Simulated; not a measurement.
**Li3Pb: what symmetry allows forces and stress to be**

```
CELL_PARAMETERS angstrom
0.00000 3.34350 3.34350
3.34350 0.00000 3.34350
3.34350 3.34350 0.00000
ATOMIC_POSITIONS crystal
Li 0.50000 0.50000 0.50000
Li 0.25000 0.25000 0.25000
Li 0.75000 0.75000 0.75000
Pb 0.03365 0.96635 0.03365
```

All numbers below come from an electronic-structure code, DFT PBE, scalar-relativistic, plane waves, PAW.

Cutoff 420 eV; k points 10×10×10 on the computed 4-atom cell (Γ-centred); Gaussian smearing, width 0.10 eV; no spin polarisation.

This distorted cell has space group I4mm, with 8 operations.

**Question.** Without a calculation: in which directions can each atom feel a force?

**Answer.** A force must be left unchanged by every operation that keeps its atom in place, so it lies in the space that those operations leave fixed. Atoms that the group maps onto each other feel forces of one size.
```tsv
atom	site symmetry	operations at the site	equivalent to atom	allowed force (Cartesian)
Li1	4mm	8	1	along (0.00, 1.00, 0.00)
Li2	2mm.	4	2	along (0.00, 1.00, 0.00)
Li3	2mm.	4	2	along (0.00, 1.00, 0.00)
Pb4	4mm	8	4	along (0.00, 1.00, 0.00)
```

That leaves 3 independent force components of 12, tied by 1 condition that the forces sum to zero, so 2 remain. A relaxation in this cell that keeps the symmetry moves the atoms in these directions alone.

**Question.** And the stress tensor?

**Answer.** It must be invariant under the point group, which leaves 2 independent components: yz, xz, xy vanish; xx = zz.

**Question.** Do the computed values obey this?

**Answer.** Yes. Forces (eV/Å):
```
Li1  0.000  0.071  0.000
Li2  0.000  0.331  0.000
Li3  0.000  0.331  0.000
Pb4  0.000 -0.734  0.000
```

Stress (GPa, compression positive, xx yy zz yz xz xy): 0.57 0.34 0.57 0.00 0.00 0.00. The program imposes the same operations on density, forces and stress, so this confirms the analysis and is no independent test of the calculation.

Spin–orbit coupling is left out, which can shift energies with elements as heavy as these.

Run time: the PBE single point behind this (4 atoms in its input) took 14 s of wall time on one thread (processor not recorded). The command was `dft run input.yaml --threads 1 --pin off --max-ram 1331MiB --backend cpu --events-out ev --progress --plain --runs-dir out`. The program was a development build.
